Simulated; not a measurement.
**Ti: a jump of Hf**

The calculation used DFT PBE, scalar-relativistic, plane waves, PAW. (420 eV cutoff, 4×4×4 k-mesh, shifted by half a step, Gaussian smearing of 0.10 eV, no spin polarisation)

Host crystal, relaxed:

```yaml
crystal:
  lattice:
    - [-1.62775, 1.62775, 1.62775]
    - [1.62775, -1.62775, 1.62775]
    - [1.62775, 1.62775, -1.62775]
  atoms:
    - { symbol: Ti, position: [0.00000, 0.00000, 0.00000] }
```

In a supercell of 16 host sites, Hf trades places with a neighbouring Ti vacancy, moving 1.70 Å between the relaxed ends. Climbing-image nudged elastic band at fixed cell with images 0 (start) to 6 (end), the path measured over all atoms, converged to 0.05 eV/Å; the order of the saddle wasn't checked, and the small cell leaves errors of about a tenth of an eV.

Supercell rows in host cell vectors: 0 2 2; 2 0 2; 2 2 0. Hf was set at (0.000, 0.000, 0.000) of the host cell.

At the relaxed start Hf has 3 Ti at 2.72 Å, 3 Ti at 3.06 Å, 3 Ti at 3.14 Å.

Spin-orbit coupling is left out, which matters for the bands and energies of heavy elements.

(1) How high is the barrier, and where does the atom pass?

Answers

(1) 0.78 eV at image 3, where Hf has 6 Ti at 2.74 Å.

Cost: 1 run of about 23 core-minutes, on Intel Xeon Platinum 8488C (Sapphire Rapids) (shared hosts).